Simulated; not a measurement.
A plane-wave DFT run (scalar-relativistic PAW potentials unless the input names others): input and command.

```yaml
crystal:
  lattice:
    - [2.8455307138, 0.0, 0.0]
    - [0.0, 2.8455307138, 0.0]
    - [0.0, 0.0, 4.1393885458]
  atoms:
    - { symbol: Ag, position: [0.0, 0.0, 0.0] }
    - { symbol: Au, position: [0.5, 0.5, 0.5] }
basis:
  ecutwfc: 420
kpoints:
  mp_grid: { grid: [12, 12, 10] }
hamiltonian:
  xc: pbesol
scf:
  occupations: { method: fermi_dirac, width: 0.3 }
  n_extra_bands: 0
  max_iter: 100
output:
  forces: true
  eigenvalues: true
  stress: true
```

```bash
dft run input.yaml --threads 2 --pin off --max-ram 5120MiB --backend cpu --events-out ev --progress --plain --runs-dir out
```

Task: What is wrong with this input?

Result: The program refuses it, because of too few bands (scf.n_extra_bands: not typed → 0). Also changed, but not at fault: scf.occupations: {"method": "gaussian", "width": 0.1} → {"method": "fermi_dirac", "width": 0.3}. With the sound run's settings it is accepted.

Abridged log:
```
Error: inconsistent input (scf.n_extra_bands, scf.occupations.method): n_bands = 19 leaves no empty band above the 19 bands per channel that the deck's 38 electrons occupy, and the occupations search for the Fermi level (a smearing at a finite width, or tetrahedra): a level found among occupied bands alone can fill a metal as an insulator; raise scf.n_extra_bands until at least 20 bands are solved (omitted, it auto-derives to 24) (see scf.n_extra_bands in the input reference)
```